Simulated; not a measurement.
TiAl2O5 from a database of computed structures, 16 atoms and 96 valence electrons in a cell of about 162 Å³, was run 7 times in a PAW code, each time on 1 × NVIDIA H100 80GB HBM3 with 2 threads of AMD EPYC 7R13 Processor (Zen 3), on a shared host.

| run | k mesh | irreducible k | cutoff (eV) | plane waves | bands | SCF iterations | wall time | peak host memory (GiB) |
| --- | --- | --- | --- | --- | --- | --- | --- | --- |
| relaxation, PBE | 8×8×4 | 63 | 420 | 3273 | 64 | 79 | 29 s | 1.2 |
| relaxation, r2SCAN | 8×8×2 | 42 | 500 | 4121 | 64 | 52 | 31 s | 1.3 |
| bands, PBE | 8×8×4 | 63 | 420 | 3153 | 56 | 9 | 21 s | 1.3 |
| single point, r2SCAN | 8×8×4 | 63 | 500 | 4121 | 56 | 10 | ? | ? |
| single point, HSE06 | 4×4×2 | 14 | 420 | 3153 | 56 | 21 | ? | ? |
| field response, r2SCAN | 6×6×2 | 40 | 500 | 4121 | 64 | 17 | 110 s | 4.2 |
| single point, PBE0 | 4×4×2 | 14 | 420 | 3153 | 56 | 22 | ? | ? |

**Question.** What time and memory did the runs marked ? need?

**Answer.**

| run | wall time | peak host memory (GiB) |
| --- | --- | --- |
| single point, r2SCAN | 21 s | 1.6 |
| single point, PBE0 | 89 s | 2.7 |
| single point, HSE06 | 75 s | 2.7 |
